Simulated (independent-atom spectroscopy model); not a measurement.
**CdGeP₂: calculated X-ray and electron spectroscopy data**

Density 4.628 g/cm³ (from a cell in the Crystallography Open Database); formula mass 247 g/mol; mass fractions Cd 45.5 %, Ge 29.4 %, P 25.1 %.

**Electron-excited X-ray lines.** Calculated thin-foil intensities (RBEB ionisation, xraylib yields and rates) for an ideal detector. Only a fixed set of main lines is modelled (Kα, Kβ; from Sc Lℓ, Lη, Lα, Lβ1-4,6,15, Lγ1-3; from Gd Mα and Mβ, which are rough), and Siegbahn partners within 80 eV are merged at their weighted mean. Lines under 0.5 % are left out.

Conditions: 200 keV beam, spectrum up to 40 keV.

```
energy (keV)  assignment  relative intensity
       1.037       Ge Lℓ                 2.7
       1.068       Ge Lη                 1.0
       1.188    Ge Lα1,2                56.1
       1.219      Ge Lβ1                23.7
       1.291    Ge Lβ3,4                 3.1
       2.010     P Kα1,2               100.0
       2.136     P Kβ1,3                 4.4
       2.767       Cd Lℓ                 2.1
       2.957       Cd Lη                0.65
       3.133    Cd Lα1,2                57.1
       3.317      Cd Lβ1                22.1
       3.389    Cd Lβ3,4                 5.6
       3.528   Cd Lβ2,15                 5.8
       3.718      Cd Lγ1                 2.3
       3.951    Cd Lγ2,3                 1.0
       9.876    Ge Kα1,2                47.1
      10.980    Ge Kβ1,3                 6.8
      22.984      Cd Kα2                 6.3
      23.174      Cd Kα1                11.9
      26.083    Cd Kβ1,3                 3.3
      26.644      Cd Kβ2                0.58
```

**X-ray fluorescence.** Simulated primary fluorescence of a thick homogeneous sample (Sherman equation, xraylib cascade cross sections); no secondary enhancement or detector response. Only a fixed set of main lines is modelled (Kα, Kβ; from Sc Lℓ, Lη, Lα, Lβ1-4,6,15, Lγ1-3; from Gd Mα and Mβ, which are rough), and Siegbahn partners within 80 eV are merged at their weighted mean. Lines under 1 keV or 0.3 % are left out.

Conditions: 8.048 keV photons, incidence 60°, take-off 40° from the surface.

```
energy (keV)  assignment  relative intensity  depth (μm)
       1.188    Ge Lα1,2                 1.5        0.46
       1.219      Ge Lβ1                0.54        0.36
       2.010     P Kα1,2                20.4        0.85
       2.136     P Kβ1,3                 1.0        0.98
       2.767       Cd Lℓ                 2.8         1.3
       2.957       Cd Lη                 1.1         1.5
       3.133    Cd Lα1,2               100.0         1.7
       3.317      Cd Lβ1                50.1         1.9
       3.389    Cd Lβ3,4                15.3         2.0
       3.430      Cd Lβ6                0.89         2.1
       3.528   Cd Lβ2,15                13.1         2.2
       3.718      Cd Lγ1                 4.2         1.6
       3.951    Cd Lγ2,3                 2.1         1.5
```

The depth is the 1/e sampling depth of each line in this geometry.

**Electron mean free paths.** Calculated: TPP-2M for λ, Dirac partial waves of free atoms for elastic scattering, and the effective attenuation length L = λ(1 − 0.738 ω), ω being the single-scattering albedo. The TPP-2M gap parameter is set to 0, which shortens the paths if the solid is an insulator. Both formulas are extrapolated above 2 keV.

TPP-2M valence count per formula unit: 26; free-electron plasmon energy 20.1 eV.

| energy (eV) | inelastic λ (nm) | elastic (nm) | transport (nm) | albedo | attenuation length (nm) |
| --- | --- | --- | --- | --- | --- |
| 100 | 0.506 | 0.395 | 0.946 | 0.349 | 0.376 |
| 300 | 0.871 | 0.659 | 2.07 | 0.296 | 0.680 |
| 363 | 0.985 | 0.730 | 2.48 | 0.284 | 0.778 |
| 1400 | 2.64 | 1.56 | 11.5 | 0.187 | 2.28 |
| 2000 | 3.51 | 1.94 | 18.6 | 0.158 | 3.10 |
| 3000 | 4.87 | 2.50 | 33.2 | 0.128 | 4.41 |
| 4570 | 6.89 | 3.31 | 62.1 | 0.100 | 6.38 |
| 5000 | 7.43 | 3.52 | 71.0 | 0.095 | 6.91 |

**Core-loss edges.** Calculated core-loss signals from Born partial cross sections, each subshell integrated from its own tabulated edge; fine structure, white lines and giant resonances are missing. The tabulated P 2p energy lies about 5 eV above that of elemental phosphorus, near the values of phosphates. Listed are K, p, d and f edges from 35 to 3200 eV; where a pair is split by more than 0.35 of the window only the lower edge is given, and overlap of windows is ignored.

Conditions: 100 keV beam, collection semi-angle 50 mrad, window 100 eV.

```csv
edge (eV),assignment,relative intensity,cross section (b)
64,"Cd N2,3",42.3,87300
121,"Ge M2,3",12.2,25200
135,"P L2,3",100.0,103000
405,"Cd M4,5",10.3,21200
618,"Cd M2,3",1.4,2960
1217,"Ge L2,3",0.71,1470
2146,P K,0.11,114
```
